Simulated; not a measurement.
Crystal: TaCuN2.

```
Ta Cu N
1.0
     1.56800    0.90529    5.81267
    -1.56800    0.90529    5.81267
     0.00000   -1.81057    5.81267
Ta Cu N
1 1 2
Cartesian
  0.0000 0.0000 8.7190
  0.0000 0.0000 0.0000
  0.0000 0.0000 15.3629
  0.0000 0.0000 2.0751
```

Base run:

* Program: an electronic-structure code
* Functional: PBEsol
* Potentials or basis: all-electron LAPW, scalar-relativistic
* Cutoff: 414 eV (chosen from the basis error)
* Basis error allowed: 0.002 eV/atom
* k mesh: 10 × 10 × 10
* Occupations: fermi-dirac, width 0.05 eV
* Spin: no spin polarisation
* Hubbard terms: Cu d U = 2 eV, Ta d U = 2 eV

Its results: band gap on the k mesh 1.08 eV, indirect (least direct gap 1.80 eV); pressure 19.2 GPa; largest force 6.303 eV/Å.

The run is repeated on the same cell with these changes: hubbard terms from Cu d U = 2 eV, Ta d U = 2 eV to none. What comes out?

Band gap on the k mesh 0.94 eV, indirect (least direct gap 1.38 eV); pressure 17.3 GPa; largest force 6.382 eV/Å.

The U term pushes filled and empty states of the shell apart.

Caveats: spin-orbit coupling is left out, which moves the levels of the heavy elements; forces of over 1 eV/Å show positions far from the minimum, so gaps and moduli don't describe the material at rest; the density of states is complete only up to the lowest level of the last band computed; U is the effective U less J, on atomic orbitals that reach past the spheres (some runs).

A k mesh can miss the band edges.

Run times: of two timed runs behind this (inputs of 4 atoms), the shorter took 78 s of wall time and the longer 1.8 min, on 2 threads of Arm Neoverse V1. Launch command: `dft run input.yaml --threads 2 --pin off --max-ram 8192MiB --backend cpu --events-out ev --progress --plain --runs-dir out`. The hosts were shared with other jobs. The program was a development build.
